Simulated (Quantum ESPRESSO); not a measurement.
# SnS under changes of volume

One of the cells (24.192 Å³/atom); the others are scaled copies at fixed shape and fractional positions:

```xyz
8
Lattice="11.2000 0.0000 0.0000 0.0000 3.9870 0.0000 0.0000 0.0000 4.3340" Properties=species:S:1:pos:R:3 pbc="T T T"
Sn    9.8627    2.9903    3.8148
Sn    6.9373    0.9968    1.6478
Sn    4.2627    2.9903    2.6862
Sn    1.3373    0.9968    0.5192
S     1.6710    2.9903    2.2567
S     3.9290    0.9968    0.0897
S     7.2710    2.9903    4.2443
S     9.5290    0.9968    2.0773
```

```yaml
Program: Quantum ESPRESSO 7.5
Functional: PBE
Potentials_or_basis: GBRV 1.5 PBE
Cutoff: 612 eV
Density_cutoff: 4898 eV
k_mesh: 3 × 6 × 5
Occupations: fermi-dirac, width 0.05 eV
Spin: no spin polarisation
```

```csv
volume (Å³/atom),energy over the lowest point (meV/atom),gap on the mesh (eV),largest force (eV/Å)
22.740,46.50,0.71,0.588
23.224,28.74,0.76,0.429
23.708,15.60,0.80,0.280
24.192,?,?,?
24.675,1.62,0.89,0.043
25.159,0.00,0.93,0.114
25.643,1.47,0.96,0.230
```

Problem. What does the run at 24.192 Å³/atom give?

Solution. Energy over the lowest point 6.72 meV/atom; gap on the mesh 0.85 eV; largest force 0.141 eV/Å.

Worked out: A Birch-Murnaghan fit of order 3 (a polynomial in V^(-2/3)) to the other rows has its minimum at 25.16 Å³/atom with B0 = V·E''(V) = 54 GPa and B' = 4.1 at fixed shape and positions, which overstates the stiffness. It gives 6.71 meV/atom at 24.192 Å³/atom, against the run's 6.72. A straight line through the other rows of the gap, of slope 2.11 eV per unit of ln V, gives 0.84 eV, against the run's 0.85.

Energies are extrapolated to zero smearing.

Caveats: the cutoff lies well under what these potentials need, so the values aren't converged; spin-orbit coupling is left out, which moves the levels of the heavy elements; an odd mesh through Γ misses points on the zone boundary, where band edges often lie.

Run times: 7 timed runs behind this (PBE single point; inputs of 8 atoms) needed 1.8 to 2.2 min of wall time each (median 2.2 min), on 2 MPI ranks of Arm Neoverse V2. Launch command: `OMP_NUM_THREADS=1 mpirun -n 2 pw.x -nk 2 -in pw.in > pw.out`. The hosts were shared, so the times are rough.
